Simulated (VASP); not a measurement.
# BaO in VASP: one cell, several levels of theory

The published phase of BaO, under -1.1 % equal strain in all directions is computed at one geometry. Runs: PBE, r2SCAN. The results are then set beside those of the unnamed code for the same cell.

Program: VASP 6.6.1. PAW datasets, plane waves. (Simulation; spin polarisation is off.)

### 1 The system as given

The cell comes from an earlier relaxation with r2SCAN in another program.

It is cubic, Fm-3m (No. 225); a = 5.481 Å in the conventional setting, 20.58 Å³ an atom. Ba has 6 O at 2.74 Å; O has 6 Ba at 2.74 Å.

Coordinates:

```cif
data_structure
_symmetry_space_group_name_H-M 'P 1'
_symmetry_Int_Tables_number 1
_cell_length_a 3.8754
_cell_length_b 3.8754
_cell_length_c 3.8754
_cell_angle_alpha 60.000
_cell_angle_beta 60.000
_cell_angle_gamma 60.000
_cell_volume 41.16
loop_
_atom_site_label
_atom_site_type_symbol
_atom_site_fract_x
_atom_site_fract_y
_atom_site_fract_z
_atom_site_occupancy
Ba1 Ba 0.00000 0.00000 0.00000 1
O1 O 0.50000 0.50000 0.50000 1
```

### 2 Single point with PBE

INCAR reads:

```
ENCUT = 520.000000
SIGMA = 0.020000
EDIFF = 1.00e-07
GGA = PE
PREC = Accurate
IBRION = -1
ISIF = 2
ISMEAR = -1
NBANDS = 15
NELM = 120
NSW = 0
LASPH = .TRUE.
LCHARG = .FALSE.
LWAVE = .FALSE.
LREAL = .FALSE.
```

KPOINTS reads:

```
KPOINTS created by Atomic Simulation Environment
0
Gamma
8 8 8
0 0 0
```

KPOINTS_OPT reads:

```
special points
7
Reciprocal
0.0000000000 0.0000000000 0.0000000000 1
0.5000000000 0.0000000000 0.5000000000 1
0.6250000000 0.2500000000 0.6250000000 1
0.3750000000 0.3750000000 0.7500000000 1
0.5000000000 0.5000000000 0.5000000000 1
0.5000000000 0.2500000000 0.7500000000 1
0.0000000000 0.5000000000 0.5000000000 1
```

POSCAR reads:

```
Ba O
 1.0000000000000000
     0.0000000000000000    2.7403426988000001    2.7403426988000001
     2.7403426988000001    0.0000000000000000    2.7403426988000001
     2.7403426988000001    2.7403426988000001    0.0000000000000000
 Ba  O
   1   1
Cartesian
  0.0000000000000000  0.0000000000000000  0.0000000000000000
  2.7403426988000001  2.7403426988000001  2.7403426988000001
```

Potentials: the recommended PBE PAW datasets, 16 valence electrons in the neutral cell.

The run is started by

```sh
mpirun -np 1 vasp_std
```

Standard output, without the iteration lines:

```text
POSCAR found type information on POSCAR BaO
 POSCAR found :  2 types and       2 ions
 LDA part: xc-table for (Slater+PW92), standard interpolation
 POSCAR, INCAR and KPOINTS ok, starting setup
 FFT: planning ... GRIDC
 FFT: planning ... GRID_SOFT
 FFT: planning ... GRID
 WAVECAR not read
 entering main loop
 Start KPOINTS_OPT (optional k-point list driver)
k-point batch [1-7\7]
```

OSZICAR:

```text
N       E                     dE             d eps       ncg     rms          rms(c)
DAV:   1     0.807873061346E+02    0.80787E+02   -0.78854E+03   870   0.989E+02
DAV:   2    -0.104634244867E+02   -0.91251E+02   -0.81058E+02  1234   0.204E+02
DAV:   3    -0.143390571362E+02   -0.38756E+01   -0.38502E+01  1041   0.424E+01
DAV:   4    -0.143891843329E+02   -0.50127E-01   -0.50120E-01  1047   0.475E+00
DAV:   5    -0.143900138359E+02   -0.82950E-03   -0.82950E-03  1025   0.532E-01    0.972E+00
DAV:   6    -0.119935303360E+02    0.23965E+01   -0.86193E+00   905   0.223E+01    0.632E+00
DAV:   7    -0.117780984311E+02    0.21543E+00   -0.60078E-01   983   0.616E+00    0.233E+00
DAV:   8    -0.117539388521E+02    0.24160E-01   -0.96726E-02  1038   0.315E+00    0.526E-01
DAV:   9    -0.117542033968E+02   -0.26454E-03   -0.89267E-03  1024   0.894E-01    0.159E-01
DAV:  10    -0.117553822836E+02   -0.11789E-02   -0.24567E-03   912   0.389E-01    0.472E-02
DAV:  11    -0.117553604685E+02    0.21815E-04   -0.16241E-04  1087   0.111E-01    0.239E-02
DAV:  12    -0.117553676332E+02   -0.71647E-05   -0.22330E-05   954   0.420E-02    0.372E-03
DAV:  13    -0.117553673386E+02    0.29463E-06   -0.12556E-06  1115   0.991E-03    0.159E-03
DAV:  14    -0.117553675184E+02   -0.17978E-06   -0.50698E-07   954   0.603E-03    0.991E-04
DAV:  15    -0.117553675050E+02    0.13383E-07   -0.52920E-08   596   0.182E-03
   1 F= -.11755368E+02 E0= -.11755368E+02  d E =-.448248E-13
       N       E                     dE             ncg
DAV:   1     0.305506451539E+03   -0.40955E+04      210
DAV:   2    -0.258444955750E+03   -0.56395E+03      287
DAV:   3    -0.282933168867E+03   -0.24488E+02      289
DAV:   4    -0.283178924502E+03   -0.24576E+00      238
DAV:   5    -0.283184338331E+03   -0.54138E-02      288
DAV:   6    -0.283184386474E+03   -0.48143E-04      231
DAV:   7    -0.283184387438E+03   -0.96348E-06      288
DAV:   8    -0.283184387459E+03   -0.20998E-07      190
```

The lines after F= are the extra pass for the points of KPOINTS_OPT, at fixed density; their E is not a total energy.

Parts of OUTCAR:

```text
k-points           NKPTS =     29   k-points in BZ     NKDIM =     29   number of bands    NBANDS=     15

   NELECT =      16.0000    total number of electrons

   dimension x,y,z NGX =    30 NGY =   30 NGZ =   30
   dimension x,y,z NGXF=    60 NGYF=   60 NGZF=   60

  energy-cutoff  :      520.00
  volume of cell :       41.16
      direct lattice vectors                 reciprocal lattice vectors
     0.000000000  2.740342699  2.740342699    -0.182458931  0.182458931  0.182458931
     2.740342699  0.000000000  2.740342699     0.182458931 -0.182458931  0.182458931
     2.740342699  2.740342699  0.000000000     0.182458931  0.182458931 -0.182458931

 k-points in reciprocal lattice and weights: KPOINTS created by Atomic Simulation Env
   0.00000000  0.00000000  0.00000000       0.002
   0.12500000  0.00000000  0.00000000       0.016
   0.25000000  0.00000000  0.00000000       0.016
   0.37500000  0.00000000  0.00000000       0.016
   0.50000000  0.00000000  0.00000000       0.008
   0.12500000  0.12500000  0.00000000       0.012
   0.25000000  0.12500000  0.00000000       0.047
   0.37500000  0.12500000  0.00000000       0.047
[... 21 more k-points ...]

 E-fermi :   2.6230

 k-point     1 :       0.0000    0.0000    0.0000
  band No.  band energies     occupation
      1     -23.8182      2.00000
      2     -13.0087      2.00000
      3      -8.2635      2.00000
      4      -8.2635      2.00000
      5      -8.2635      2.00000
      6       1.6783      2.00000
      7       1.6783      2.00000
      8       1.6783      2.00000
      9       5.7849      0.00000
     10       6.7640      0.00000
     11       6.7640      0.00000
     12       6.7640      0.00000
     13       9.1113      0.00000
     14       9.1113      0.00000
     15      12.0965      0.00000

 k-point     2 :       0.1250    0.0000    0.0000
  band No.  band energies     occupation
      1     -23.7770      2.00000
      2     -13.1275      2.00000
      3      -8.3012      2.00000
      4      -8.2829      2.00000
      5      -8.2829      2.00000
      6       1.3362      2.00000
      7       1.4658      2.00000
      8       1.4658      2.00000
      9       6.4099      0.00000
     10       6.6711      0.00000
     11       7.0644      0.00000
     12       7.0644      0.00000
     13       9.5320      0.00000
     14       9.5320      0.00000
     15      13.0853      0.00000

 k-point     3 :       0.2500    0.0000    0.0000
  band No.  band energies     occupation
      1     -23.6747      2.00000
      2     -13.4139      2.00000
      3      -8.3852      2.00000
      4      -8.3285      2.00000
      5      -8.3285      2.00000
      6       0.6918      2.00000
      7       1.0147      2.00000
      8       1.0147      2.00000
      9       6.5570      0.00000
     10       7.8785      0.00000
     11       7.8785      0.00000
     12       8.0636      0.00000
     13      10.5710      0.00000
     14      10.5710      0.00000
     15      15.2301      0.00000

 k-point     4 :       0.3750    0.0000    0.0000
  band No.  band energies     occupation
      1     -23.5683      2.00000
      2     -13.7017      2.00000
      3      -8.4604      2.00000
      4      -8.3725      2.00000
      5      -8.3725      2.00000
      6       0.1724      2.00000
      7       0.6260      2.00000
      8       0.6260      2.00000
      9       6.8519      0.00000
     10       8.8684      0.00000
     11       8.8684      0.00000
     12       9.7183      0.00000
     13      11.8737      0.00000
     14      11.8737      0.00000
     15      16.2220      0.00000

 k-point     5 :       0.5000    0.0000    0.0000
  band No.  band energies     occupation
      1     -23.5229      2.00000
      2     -13.8213      2.00000
      3      -8.4892      2.00000
      4      -8.3902      2.00000
      5      -8.3902      2.00000
      6      -0.0211      2.00000
      7       0.4787      2.00000
      8       0.4787      2.00000
      9       7.0607      0.00000
     10       9.3488      0.00000
     11       9.3488      0.00000
     12      10.4628      0.00000
     13      12.8325      0.00000
     14      12.8325      0.00000
     15      15.7087      0.00000

[... the tables of k-points 6 to 29 left out ...]

  Total        1.5034567      1.5034567      1.5034567      0.0000000      0.0000000      0.0000000
  in kB       58.5270829     58.5270829     58.5270829      0.0000000      0.0000000      0.0000000
  external PRESSURE =      58.5270829 kB  Pullay stress =       0.0000000 kB

 POSITION                                       TOTAL-FORCE (eV/Angst)
 -----------------------------------------------------------------------------------
      0.00000      0.00000      0.00000         0.000000     -0.000000     -0.000000
      2.74034      2.74034      2.74034        -0.000000      0.000000      0.000000
 -----------------------------------------------------------------------------------
    total drift:                                0.000000      0.000000      0.000000

  FREE ENERGIE OF THE ION-ELECTRON SYSTEM (eV)
  ---------------------------------------------------
  free  energy   TOTEN  =       -11.7553675050 eV

  energy  without entropy=      -11.7553675050  energy(sigma->0) =      -11.75536750
```

Hardware: 1 MPI rank of Intel Xeon Platinum 8488C, shared host.

The levels at the points of KPOINTS_OPT are read from vasprun.xml.

Near the gap, in eV above the top of the last filled band v; c is the band after it:

```csv
point,v−1,v,c,c+1
Γ,-0.43,-0.43,3.68,4.66
X,-0.21,0.00,1.86,6.09
U,-0.83,-0.16,3.36,6.64
K,-0.83,-0.16,3.36,6.64
L,-1.63,-1.63,4.95,7.24
W,-0.23,-0.23,4.60,4.60
```

The PBE gap is 1.86 eV, direct at X. Pressure: 5.85 GPa; the forces vanish within 0.01 eV/Å.

### 3 Single point with r2SCAN

INCAR reads:

```
ENCUT = 520.000000
SIGMA = 0.010000
EDIFF = 1.00e-07
ALGO = Normal
METAGGA = R2SCAN
PREC = Accurate
IBRION = -1
ISIF = 2
ISMEAR = 0
NBANDS = 15
NELM = 120
NSW = 0
LASPH = .TRUE.
LCHARG = .TRUE.
LELF = .TRUE.
LWAVE = .FALSE.
LREAL = .FALSE.
```

KPOINTS is that of step 2.

KPOINTS_OPT is that of step 2.

POSCAR is that of step 2.

The run is started by

```sh
mpirun -np 1 vasp_std
```

Standard output, without the iteration lines:

```text
POSCAR found type information on POSCAR BaO
 POSCAR found :  2 types and       2 ions
 -----------------------------------------------------------------------------
|                                                                             |
|                                                                             |
|     You enforced a specific xc type in the INCAR file but a different       |
|     I HOPE YOU KNOW WHAT YOU ARE DOING!                                     |
|                                                                             |
 -----------------------------------------------------------------------------

 LDA part: xc-table for (None), standard interpolation
 POSCAR, INCAR and KPOINTS ok, starting setup
 FFT: planning ... GRIDC
 FFT: planning ... GRID_SOFT
 FFT: planning ... GRID
 WAVECAR not read
 entering main loop
 Start KPOINTS_OPT (optional k-point list driver)
k-point batch [1-7\7]
```

OSZICAR:

```text
N       E                     dE             d eps       ncg     rms          rms(c)
DAV:   1     0.523340496983E+02    0.52334E+02   -0.81073E+03   870   0.102E+03
DAV:   2    -0.412235800916E+02   -0.93558E+02   -0.83080E+02  1220   0.211E+02
DAV:   3    -0.452710492613E+02   -0.40475E+01   -0.40199E+01  1107   0.438E+01
DAV:   4    -0.453154517129E+02   -0.44402E-01   -0.44395E-01  1033   0.464E+00
DAV:   5    -0.453160727529E+02   -0.62104E-03   -0.62104E-03  1046   0.462E-01    0.915E+00
DAV:   6    -0.376572898566E+02    0.76588E+01   -0.53777E+00   996   0.198E+01    0.422E+00
DAV:   7    -0.377947985580E+02   -0.13751E+00   -0.21556E-01   961   0.400E+00    0.235E+00
DAV:   8    -0.377954971412E+02   -0.69858E-03   -0.12099E-01   898   0.343E+00    0.482E-01
DAV:   9    -0.377938394083E+02    0.16577E-02   -0.20084E-02  1150   0.107E+00    0.235E-01
DAV:  10    -0.377952341290E+02   -0.13947E-02   -0.90481E-03   912   0.850E-01    0.286E-01
DAV:  11    -0.377934510834E+02    0.17830E-02   -0.39046E-03   961   0.482E-01    0.119E-02
DAV:  12    -0.377934479252E+02    0.31583E-05   -0.16688E-04   906   0.116E-01    0.341E-02
DAV:  13    -0.377934313796E+02    0.16546E-04   -0.14070E-05  1122   0.352E-02    0.771E-03
DAV:  14    -0.377934309491E+02    0.43044E-06   -0.79284E-06   940   0.215E-02    0.668E-03
DAV:  15    -0.377934311253E+02   -0.17622E-06   -0.45720E-07   968   0.574E-03    0.496E-03
DAV:  16    -0.377934311160E+02    0.93730E-08   -0.55069E-08   477   0.185E-03
   1 F= -.37793431E+02 E0= -.37793431E+02  d E =-.702886E-14
       N       E                     dE             ncg
DAV:   1     0.264464564914E+03   -0.41366E+04      210
DAV:   2    -0.322124929650E+03   -0.58659E+03      294
DAV:   3    -0.346889378242E+03   -0.24764E+02      268
DAV:   4    -0.347130189115E+03   -0.24081E+00      266
DAV:   5    -0.347135480426E+03   -0.52913E-02      260
DAV:   6    -0.347135526196E+03   -0.45770E-04      266
DAV:   7    -0.347135527101E+03   -0.90437E-06      260
DAV:   8    -0.347135527121E+03   -0.19965E-07      204
```

OUTCAR, selected sections:

```text
k-points           NKPTS =     29   k-points in BZ     NKDIM =     29   number of bands    NBANDS=     15

   NELECT =      16.0000    total number of electrons

   dimension x,y,z NGX =    30 NGY =   30 NGZ =   30
   dimension x,y,z NGXF=    60 NGYF=   60 NGZF=   60

  energy-cutoff  :      520.00
  volume of cell :       41.16
      direct lattice vectors                 reciprocal lattice vectors
     0.000000000  2.740342699  2.740342699    -0.182458931  0.182458931  0.182458931
     2.740342699  0.000000000  2.740342699     0.182458931 -0.182458931  0.182458931
     2.740342699  2.740342699  0.000000000     0.182458931  0.182458931 -0.182458931

 k-points in reciprocal lattice and weights: KPOINTS created by Atomic Simulation Env
   0.00000000  0.00000000  0.00000000       0.002
   0.12500000  0.00000000  0.00000000       0.016
   0.25000000  0.00000000  0.00000000       0.016
   0.37500000  0.00000000  0.00000000       0.016
   0.50000000  0.00000000  0.00000000       0.008
   0.12500000  0.12500000  0.00000000       0.012
   0.25000000  0.12500000  0.00000000       0.047
   0.37500000  0.12500000  0.00000000       0.047
[... 21 more k-points ...]

 E-fermi :   1.9327

 k-point     1 :       0.0000    0.0000    0.0000
  band No.  band energies     occupation
      1     -24.8074      2.00000
      2     -14.1989      2.00000
      3      -8.8192      2.00000
      4      -8.8192      2.00000
      5      -8.8192      2.00000
      6       1.4223      2.00000
      7       1.4223      2.00000
      8       1.4223      2.00000
      9       6.1569      0.00000
     10       6.9809      0.00000
     11       6.9809      0.00000
     12       6.9809      0.00000
     13       9.5057      0.00000
     14       9.5057      0.00000
     15      12.2859      0.00000

 k-point     2 :       0.1250    0.0000    0.0000
  band No.  band energies     occupation
      1     -24.7640      2.00000
      2     -14.3119      2.00000
      3      -8.8650      2.00000
      4      -8.8378      2.00000
      5      -8.8378      2.00000
      6       1.1020      2.00000
      7       1.2132      2.00000
      8       1.2132      2.00000
      9       6.7117      0.00000
     10       6.9280      0.00000
     11       7.2880      0.00000
     12       7.2880      0.00000
     13       9.9334      0.00000
     14       9.9334      0.00000
     15      13.3135      0.00000

 k-point     3 :       0.2500    0.0000    0.0000
  band No.  band energies     occupation
      1     -24.6564      2.00000
      2     -14.5858      2.00000
      3      -8.9679      2.00000
      4      -8.8817      2.00000
      5      -8.8817      2.00000
      6       0.4797      2.00000
      7       0.7653      2.00000
      8       0.7653      2.00000
      9       6.7278      0.00000
     10       8.1207      0.00000
     11       8.1207      0.00000
     12       8.4310      0.00000
     13      10.9964      0.00000
     14      10.9964      0.00000
     15      15.5425      0.00000

 k-point     4 :       0.3750    0.0000    0.0000
  band No.  band energies     occupation
      1     -24.5441      2.00000
      2     -14.8630      2.00000
      3      -9.0612      2.00000
      4      -8.9240      2.00000
      5      -8.9240      2.00000
      6      -0.0309      2.00000
      7       0.3761      2.00000
      8       0.3761      2.00000
      9       7.0161      0.00000
     10       9.1367      0.00000
     11       9.1367      0.00000
     12      10.0685      0.00000
     13      12.3268      0.00000
     14      12.3268      0.00000
     15      16.7428      0.00000

 k-point     5 :       0.5000    0.0000    0.0000
  band No.  band energies     occupation
      1     -24.4962      2.00000
      2     -14.9788      2.00000
      3      -9.0972      2.00000
      4      -8.9411      2.00000
      5      -8.9411      2.00000
      6      -0.2222      2.00000
      7       0.2278      2.00000
      8       0.2278      2.00000
      9       7.2291      0.00000
     10       9.6331      0.00000
     11       9.6331      0.00000
     12      10.7653      0.00000
     13      13.2877      0.00000
     14      13.2877      0.00000
     15      16.3019      0.00000

[... the tables of k-points 6 to 29 left out ...]

  Total        1.2174122      1.2174122      1.2174122      0.0000000      0.0000000     -0.0000000
  in kB       47.3918421     47.3918421     47.3918421      0.0000000      0.0000000     -0.0000000
  external PRESSURE =      47.3918421 kB  Pullay stress =       0.0000000 kB

 POSITION                                       TOTAL-FORCE (eV/Angst)
 -----------------------------------------------------------------------------------
      0.00000      0.00000      0.00000        -0.000000      0.000000      0.000000
      2.74034      2.74034      2.74034         0.000000     -0.000000     -0.000000
 -----------------------------------------------------------------------------------
    total drift:                                0.000000      0.000000      0.000000

  FREE ENERGIE OF THE ION-ELECTRON SYSTEM (eV)
  ---------------------------------------------------
  free  energy   TOTEN  =       -37.7934311160 eV

  energy  without entropy=      -37.7934311160  energy(sigma->0) =      -37.79343112
```

Hardware: 1 MPI rank of Intel Xeon Platinum 8488C, shared host.

The levels at the points of KPOINTS_OPT are read from vasprun.xml.

Levels at the named points, in eV from the top of band v (v: the last filled band by count, c: the next):

```
point    v−1      v     c   c+1
    Γ  -0.46  -0.46  4.27  5.10
    X  -0.23   0.00  2.19  6.70
    U  -0.85  -0.16  3.72  7.08
    K  -0.85  -0.16  3.72  7.08
    L  -1.66  -1.66  5.34  7.75
    W  -0.24  -0.24  4.99  4.99
```

Gap with r2SCAN: 2.19 eV, direct ((0.50, 0.50, 0.00)). The pressure is 4.74 GPa; the forces vanish within 0.01 eV/Å.

Axes a, b and c in the maps are those of this run's conventional cell (a, b, c = 5.481, 5.481, 5.481 Å).

Density in a lattice plane of the grid's cell (edges 5.48 and 5.48 Å, at 0.000 of the third edge), which holds Ba and O.

Ten even steps from '0' (0.03 e/Å³) to '9' (8.01 e/Å³):
```
011110000136763100001111
111100000012321000000111
111000000000000000000011
000000000000000000000000
000000000000000000000000
000000000000000000000000
000000000011111000000000
321000000111111100000012
763100001111011110000136
984100001110001110000148
763100001111011110000136
321000000111111100000012
000000000011111000000000
000000000000000000000000
000000000000000000000000
000000000000000000000000
111000000000000000000011
111100000012321000000111
011110000136763100001111
001110000148984100001110
```
Columns run along the first of these edges and rows up along the second, over one cell in 24 and 20 even steps from the bottom left corner. Atoms in the plane (fractional): Ba at (0.00, 0.00), Ba at (0.50, 0.50), O at (0.00, 0.50), O at (0.50, 0.00).

ELF in the same plane.

Ten even steps from ' ' (0.02) to '@' (0.87):
```
**##@@@@@@**..::**@@@@##**##@@@@**::..**@@@@@@##
@@@@@@@@@@==  ..++%%@@@@@@@@@@%%++..  ==@@@@@@@@
@@@@@@@@**::  ..--**####%%%%##**--..  ::**@@@@@@
####**==::      ..::::::--::::::..      ::==**##
......              ........                  ..
--::::::..      ::==**######**==::      ..::::::
%%####**--..  ::**@@@@@@@@@@@@@@**::  ..--**##%%
@@@@@@%%++..  ==@@@@@@@@@@@@@@@@@@==  ..++%%@@@@
**##@@@@**::..**@@@@@@##**##@@@@@@**..::**@@@@##
--**%%@@**::..**@@@@%%++--++%%@@@@**..::**@@%%**
**##@@@@**::..**@@@@@@##**##@@@@@@**..::**@@@@##
@@@@@@%%++..  ==@@@@@@@@@@@@@@@@@@==  ..++%%@@@@
%%%%##**--..  ::**@@@@@@@@@@@@@@**::  ..--**####
--::::::..      ::==**######**==::      ..::::::
....                  ........              ....
####**==::      ..::::::--::::::..      ::==**##
@@@@@@@@**::  ..--**##%%%%####**--..  ::**@@@@@@
@@@@@@@@@@==  ..++%%@@@@@@@@@@%%++..  ==@@@@@@@@
**##@@@@@@**..::**@@@@##**##@@@@**::..**@@@@@@##
--++%%@@@@**..::**@@%%**--**%%@@**::..**@@@@%%++
```
Columns run along the first of these edges and rows up along the second, over one cell in 24 and 20 even steps from the bottom left corner. Atoms in the plane (fractional): Ba at (0.00, 0.00), Ba at (0.50, 0.50), O at (0.00, 0.50), O at (0.50, 0.00).

Both are smooth fields of the valence electrons: close to the nuclei they are not physical.

Outside the cores ELF peaks at 0.83 in the shell around O, 0.6 Å from O.

### 4 Summary

```
 level  gap (eV)  pressure (GPa)  unnamed: gap (eV)  unnamed: pressure (GPa)
   PBE      1.86            5.85              1.93                    3.91
r2SCAN      2.19            4.74              2.26                    2.83
```

What this shows: The gap runs from 1.86 eV (PBE) to 2.19 eV (r2SCAN). Spin-orbit coupling is left out, though the cell holds Ba (Z = 56). The pressure is highest with PBE (5.9 GPa) and lowest with r2SCAN (4.7 GPa), which orders the cells that they would relax to. The two programs agree on the gap within 0.08 eV. The two codes have different PAW datasets and cutoffs.

Wall-clock times with 2 atoms in the input: PBE single point, 27 s; r2SCAN single point, 95 s. They ran on one MPI rank of Intel Xeon Platinum 8488C. This isn't a like-for-like benchmark. The machines were shared with other jobs.
